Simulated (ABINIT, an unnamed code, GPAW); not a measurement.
The band gap of 9 crystals: PBE beside LDA

Computed band gap (eV) at each level. Gaps hold for the cell as given (a database cell, not always the measured one). They are the smaller of the mesh's gap and, where one was run, the band path's. Brackets give the space group and the cell's volume in Å³ per atom. Not every cell is the stable form of its formula. Spin polarisation and spin-orbit coupling are off unless named.

- PBE: unnamed code (all-electron LAPW, scalar-relativistic) for RuSi, Na2S, CS2, ZnF2, KZnF3; ABINIT (JTH PAW PBE v2.0) for SiS2, SiO2; GPAW (GPAW PAW data sets (gpaw-data 1.2.1)) for ScAlN2; ABINIT (PseudoDojo NC SR PBE v0.4.1 standard) for BN; cutoffs 544 to 1143 eV for plane waves; k meshes of 108 to 864 points
- LDA: unnamed code (all-electron LAPW, scalar-relativistic) for RuSi, Na2S, CS2, ZnF2, KZnF3; ABINIT (JTH PAW LDA v2.0) for SiS2, BN, SiO2; GPAW (the program's PAW data sets (release 1.2.1) made for this functional) for ScAlN2; cutoffs 544 to 800 eV for plane waves; k meshes of 108 to 864 points

| crystal | PBE | LDA |
| --- | --- | --- |
| RuSi (P2_13; 13.05) | 0.24 | 0.22 |
| ScAlN2 (I4_1/amd, 8 atoms; 10.16) | 0.98 | 0.86 |
| Na2S (Fm-3m; 23.39) | 2.48 | 2.24 |
| SiS2 (Ibam, 6 atoms; 24.57) | 2.76 | 2.56 |
| CS2 (Cmce, 6 atoms; 35.85) | 3.42 | 3.32 |
| ZnF2 (P4_2/mnm, 6 atoms; 11.56) | 3.58 | 3.35 |
| KZnF3 (Pm-3m; 13.29) | 3.88 | 3.64 |
| BN (P6_3mc, 4 atoms; 5.97) | 5.27 | 4.97 |
| SiO2 (P4_12_12, 12 atoms; 14.40) | 5.75 | 5.50 |

Problem. How do the values move from PBE?

Solution. LDA lies below PBE in 9 of 9 crystals, with a median shift of -0.23 eV (-0.30 eV for BN to -0.02 eV for RuSi); a straight line gives LDA ≈ 0.96 × PBE - 0.06 eV with a scatter of 0.05 eV. The figures use the values as printed. LDA stands for any of its common fits to the electron gas. Columns can differ in potentials and cutoffs within a row, which adds scatter of its own. Where several set-ups ran one level, the entry is one near their median; a run lay far from it for BN.

LDA gives the smaller gap throughout, but the difference doesn't simply grow with the gap: CS2 shifts less than ScAlN2 and Na2S, although its gap is wider than either. The character of the band edges probably matters more. In Na2S, the zinc fluorides and SiO2, the valence edge is mainly anion p, while the lowest conduction states have much cation s and interstitial weight. Gradient corrections act differently on these two regions, so they alter the gap. In RuSi both edges carry strong Ru d character, and in CS2 both are π-type or lone-pair states of the same molecule, which suggests that much of the correction cancels.

The change from LDA to PBE is minor beside the error the two share. ZnF2, KZnF3 and SiO2 are known to have far wider gaps than either column gives, chiefly because a semilocal Kohn-Sham gap lacks the derivative discontinuity. The larger PBE values therefore move in the right direction for these insulators, but don't amount to a quantitative description of their fundamental gaps.

Wall times: LDA band structure in the unnamed code (5 runs, 3 to 8 atoms), 3.2 to 81 s each on 2 to 4 threads; PBE band structure in the unnamed code (5 runs, 3 to 8 atoms), 3.7 to 80 s each on 2 to 4 threads. They ran on various Arm Neoverse and Intel Xeon processors. Each time covers all that its run computed. The hosts were shared, and the unnamed code was a development build.
